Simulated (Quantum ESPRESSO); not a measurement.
# Nb (Im-3m) in Quantum ESPRESSO: a series of runs, part 2 of 2

Quantum ESPRESSO 7.5. The steps go on from the part before.

## 3. Phonons, LDA

pw.in reads:

```
&CONTROL
  calculation = 'scf'
  prefix = 'pwscf'
  outdir = './tmp'
  pseudo_dir = './pseudo'
  tprnfor = .true.
  tstress = .true.
  disk_io = 'low'
/
&SYSTEM
  ibrav = 0
  nat = 1
  ntyp = 1
  ecutwfc = 57
  ecutrho = 230
  nbnd = 12
  occupations = 'smearing'
  smearing = 'gaussian'
  degauss = 0.01999163
/
&ELECTRONS
  conv_thr = 2d-10
  electron_maxstep = 120
  mixing_beta = 0.5
  mixing_mode = 'TF'
/
ATOMIC_SPECIES
Nb    92.9064 Nb.upf
CELL_PARAMETERS angstrom
  -1.6639500000    1.6639500000    1.6639500000
   1.6639500000   -1.6639500000    1.6639500000
   1.6639500000    1.6639500000   -1.6639500000
ATOMIC_POSITIONS crystal
Nb     0.0000000000    0.0000000000    0.0000000000
K_POINTS automatic
11 11 11 0 0 0
```

relax.in reads:

```
&CONTROL
  calculation = 'vc-relax'
  prefix = 'pwscf'
  outdir = './tmp'
  pseudo_dir = './pseudo'
  tprnfor = .true.
  tstress = .true.
  disk_io = 'low'
  nstep = 40
  forc_conv_thr = 0.0001
  etot_conv_thr = 1d-06
/
&SYSTEM
  ibrav = 0
  nat = 1
  ntyp = 1
  ecutwfc = 57
  ecutrho = 230
  nbnd = 12
  occupations = 'smearing'
  smearing = 'gaussian'
  degauss = 0.01999163
/
&ELECTRONS
  conv_thr = 2d-10
  electron_maxstep = 120
  mixing_beta = 0.5
  mixing_mode = 'TF'
/
&IONS
  ion_dynamics = 'bfgs'
/
&CELL
  cell_dynamics = 'bfgs'
  press = 0
  press_conv_thr = 0.2
/
ATOMIC_SPECIES
Nb    92.9064 Nb.upf
CELL_PARAMETERS angstrom
  -1.6639500000    1.6639500000    1.6639500000
   1.6639500000   -1.6639500000    1.6639500000
   1.6639500000    1.6639500000   -1.6639500000
ATOMIC_POSITIONS crystal
Nb     0.0000000000    0.0000000000    0.0000000000
K_POINTS automatic
11 11 11 0 0 0
```

scf2.in reads:

```
&CONTROL
  calculation = 'scf'
  prefix = 'pwscf'
  outdir = './tmp'
  pseudo_dir = './pseudo'
  tprnfor = .true.
  tstress = .true.
  disk_io = 'low'
/
&SYSTEM
  ibrav = 0
  nat = 1
  ntyp = 1
  ecutwfc = 57
  ecutrho = 230
  nbnd = 12
  occupations = 'smearing'
  smearing = 'gaussian'
  degauss = 0.01999163
/
&ELECTRONS
  conv_thr = 1d-13
  electron_maxstep = 120
  mixing_beta = 0.5
  mixing_mode = 'TF'
  startingpot = 'file'
  startingwfc = 'file'
/
ATOMIC_SPECIES
Nb    92.9064 Nb.upf
CELL_PARAMETERS angstrom
  -1.6088095944    1.6088095944    1.6088095944
   1.6088095944   -1.6088095944    1.6088095944
   1.6088095944    1.6088095944   -1.6088095944
ATOMIC_POSITIONS crystal
Nb     0.0000000000    0.0000000000    0.0000000000
K_POINTS automatic
11 11 11 0 0 0
```

ph.in reads:

```
phonons of Nb
&INPUTPH
  prefix = 'pwscf'
  outdir = './tmp'
  tr2_ph = 1d-16
  fildyn = 'dyn'
  niter_ph = 60
  alpha_mix(1) = 0.4
/
0.4330127019 0.4330127019 0.0000000000
```

Potentials or basis: PseudoDojo 0.4.1 SR LDA standard.

The run is started by

```console
> OMP_NUM_THREADS=1 pw.x -in pw.in > pw.out
> OMP_NUM_THREADS=1 pw.x -in relax.in > relax.out
> OMP_NUM_THREADS=1 pw.x -in scf2.in > scf2.out
> OMP_NUM_THREADS=1 ph.x -in ph.in > ph.out
```

pw.out:

```text
This program is part of the open-source Quantum ESPRESSO suite
     for quantum simulation of materials; please cite
[... 9 lines left out ...]
     --------------------
     sticks:   dense  smooth     PW     G-vecs:    dense   smooth      PW
     Sum         523     507    165                 7395     7155    1289

     Using Slab Decomposition

     bravais-lattice index     =            0
     lattice parameter (alat)  =       5.4463  a.u.
     unit-cell volume          =     124.3591 (a.u.)^3
     number of atoms/cell      =            1
     number of atomic types    =            1
     number of electrons       =        13.00
     number of Kohn-Sham states=           12
     kinetic-energy cutoff     =      57.0000  Ry
     charge density cutoff     =     230.0000  Ry
     scf convergence threshold =      2.0E-10
     mixing beta               =       0.5000
     number of iterations used =            8  TF        mixing
     Exchange-correlation= SLA  PW   NOGX NOGC
                           (   1   4   0   0   0   0   0)

     celldm(1)=   5.446278  celldm(2)=   0.000000  celldm(3)=   0.000000
     celldm(4)=   0.000000  celldm(5)=   0.000000  celldm(6)=   0.000000

     crystal axes: (cart. coord. in units of alat)
               a(1) = (  -0.577350   0.577350   0.577350 )
               a(2) = (   0.577350  -0.577350   0.577350 )
               a(3) = (   0.577350   0.577350  -0.577350 )

     reciprocal axes: (cart. coord. in units 2 pi/alat)
               b(1) = ( -0.000000  0.866025  0.866025 )
               b(2) = (  0.866025 -0.000000  0.866025 )
               b(3) = (  0.866025  0.866025  0.000000 )

     PseudoPot. # 1 for Nb read from file:
     Nb.upf
     Pseudo is Norm-conserving + core correction, Zval = 13.0
     Generated using ONCVPSP code by D. R. Hamann
     Using radial grid of 1640 points,  6 beta functions with:
                l(1) =   0
                l(2) =   0
                l(3) =   1
                l(4) =   1
                l(5) =   2
                l(6) =   2

     atomic species   valence    mass     pseudopotential
     Nb               13.00    92.90640     Nb( 1.00)

     48 Sym. Ops., with inversion, found

   Cartesian axes

     site n.     atom                  positions (alat units)
         1        Nb     tau(   1) = (   0.0000000   0.0000000   0.0000000  )

     number of k points=    56  Gaussian smearing, width (Ry)=  0.0200
                       cart. coord. in units 2pi/alat
        k(    1) = (   0.0000000   0.0000000   0.0000000), wk =   0.0015026
        k(    2) = (   0.0787296   0.0787296   0.0000000), wk =   0.0180316
        k(    3) = (   0.1574592   0.1574592   0.0000000), wk =   0.0180316
        k(    4) = (   0.2361887   0.2361887   0.0000000), wk =   0.0180316
        k(    5) = (   0.3149183   0.3149183   0.0000000), wk =   0.0180316
        k(    6) = (   0.3936479   0.3936479   0.0000000), wk =   0.0180316
[... 48 lines left out ...]
        k(   55) = (  -0.7872958  -0.0787296  -0.0787296), wk =   0.0120210
        k(   56) = (  -0.0000000  -0.0000000   0.7872958), wk =   0.0090158

     Dense  grid:     7395 G-vectors     FFT dimensions: (  27,  27,  27)

     Smooth grid:     7155 G-vectors     FFT dimensions: (  27,  27,  27)

     Initial potential from superposition of free atoms

     starting charge      12.9982, renormalised to      13.0000
     Starting wfcs are   10 randomized atomic wfcs +    2 random wfcs

     Self-consistent Calculation

     iteration #  1     ecut=    57.00 Ry     beta= 0.50
     Davidson diagonalization with overlap
     ethr =  1.00E-02,  avg # of iterations =  3.6

     Threshold (ethr) on eigenvalues was too large:
     Diagonalizing with lowered threshold

     Davidson diagonalization with overlap
     ethr =  6.95E-04,  avg # of iterations =  1.2

     total energy              =    -124.68439612 Ry
     estimated scf accuracy    <       0.09231773 Ry

     iteration #  2     ecut=    57.00 Ry     beta= 0.50
     Davidson diagonalization with overlap
     ethr =  7.10E-04,  avg # of iterations =  1.1

     total energy              =    -124.67121227 Ry
     estimated scf accuracy    <       0.02879289 Ry

     iteration #  3     ecut=    57.00 Ry     beta= 0.50
     Davidson diagonalization with overlap
     ethr =  2.21E-04,  avg # of iterations =  2.1

     total energy              =    -124.67681857 Ry
     estimated scf accuracy    <       0.00039171 Ry
[... 26 lines left out ...]
     total energy              =    -124.67684756 Ry
     estimated scf accuracy    <          8.4E-09 Ry

     iteration #  8     ecut=    57.00 Ry     beta= 0.50
     Davidson diagonalization with overlap
     ethr =  6.46E-11,  avg # of iterations =  2.0

     total energy              =    -124.67684756 Ry
     estimated scf accuracy    <          4.4E-10 Ry

     iteration #  9     ecut=    57.00 Ry     beta= 0.50
     Davidson diagonalization with overlap
     ethr =  3.40E-12,  avg # of iterations =  2.1

     End of self-consistent calculation

          k = 0.0000 0.0000 0.0000 (   935 PWs)   bands (ev):

   -37.0273 -12.4032 -12.4032 -12.4032  11.3566  17.5866  17.5866  17.5866
    20.4087  20.4087  31.5112  31.5112

          k = 0.0787 0.0787 0.0000 (   929 PWs)   bands (ev):

   -37.0096 -12.5096 -12.4344 -12.4046  11.6856  17.3895  17.5337  17.9049
    20.1329  20.4128  31.7628  32.0796

          k = 0.1575 0.1575 0.0000 (   921 PWs)   bands (ev):

   -36.9618 -12.7895 -12.5235 -12.4059  12.5470  16.9073  17.2884  18.8263
    19.8309  20.4607  32.0520  33.3110

          k = 0.2362 0.2362 0.0000 (   905 PWs)   bands (ev):

   -36.8985 -13.1479 -12.6333 -12.4039  13.4593  16.3547  17.1804  19.9864
    20.2432  20.6091  31.2732  32.6183
[... 248 lines left out ...]
   -36.6717 -13.3304 -13.1846 -13.1359  14.0910  14.2700  20.3937  20.6060
    22.5734  25.1639  28.0553  28.7237

          k =-0.7873-0.0787-0.0787 (   889 PWs)   bands (ev):

   -36.6590 -13.2853 -13.2853 -13.1463  13.9734  13.9734  20.5086  22.1793
    22.1793  26.8224  26.8224  27.2059

          k =-0.0000-0.0000 0.7873 (   880 PWs)   bands (ev):

   -36.6467 -13.2723 -13.2524 -13.2524  13.7209  13.7726  22.1174  22.1174
    22.5518  25.6935  26.9132  26.9132

     the Fermi energy is    17.2390 ev

!    total energy              =    -124.67684756 Ry
     estimated scf accuracy    <          4.5E-11 Ry
     smearing contrib. (-TS)   =      -0.00452547 Ry
     internal energy E=F+TS    =    -124.67232209 Ry

     The total energy is F=E-TS. E is the sum of the following terms:
     one-electron contribution =     -16.04578333 Ry
     hartree contribution      =      15.18730156 Ry
     xc contribution           =     -26.01640053 Ry
     ewald contribution        =     -97.79743979 Ry

     convergence has been achieved in   9 iterations

     Forces acting on atoms (cartesian axes, Ry/au):

     atom    1 type  1   force =     0.00000000    0.00000000    0.00000000

     Total force =     0.000000     Total SCF correction =     0.000000

     Computing stress (Cartesian axis) and pressure

          total   stress  (Ry/bohr**3)                   (kbar)     P=     -215.24
  -0.00146318   0.00000000   0.00000000         -215.24        0.00        0.00
   0.00000000  -0.00146318   0.00000000            0.00     -215.24        0.00
   0.00000000   0.00000000  -0.00146318            0.00        0.00     -215.24

=------------------------------------------------------------------------------=
   JOB DONE.
=------------------------------------------------------------------------------=
```

scf2.out:

```text
This program is part of the open-source Quantum ESPRESSO suite
     for quantum simulation of materials; please cite
[... 9 lines left out ...]
     --------------------
     sticks:   dense  smooth     PW     G-vecs:    dense   smooth      PW
     Sum         475     471    155                 6603     6531    1205
[... 438 lines left out ...]
  -0.00031280  -0.00000000  -0.00000000          -46.01       -0.00       -0.00
  -0.00000000  -0.00031280  -0.00000000           -0.00      -46.01       -0.00
  -0.00000000  -0.00000000  -0.00031280           -0.00       -0.00      -46.01

=------------------------------------------------------------------------------=
   JOB DONE.
=------------------------------------------------------------------------------=
```

These settings aren't checked as converged (typed here: ecut_scale = 0.7; mixing_mode = TF): the numbers below hold their error.

Results:

```
Free energy                                 : -1696.3516 eV
Relaxed volume                              : 16.66 Å³/atom
Relaxed cell                                : a = 2.787 Å, b = 2.787 Å, c = 2.787 Å, α = 109.47°, β = 109.47°, γ = 109.47°
Space group after relaxing (to 0.05 Å)      : Im-3m (No. 229)
Pressure after relaxing                     : -4.6 GPa
Band gap on the k mesh                      : none (metal or under the smearing width)
Highest phonon frequency at the q point run : 186 cm⁻¹
```

Caveat: the cell is more than 3 GPa from zero pressure, which shifts response properties; the cutoff lies well under what these potentials need, so the values aren't converged; the q point doesn't lie on the k mesh, which can shift a metal's frequencies strongly unless the mesh is converged.
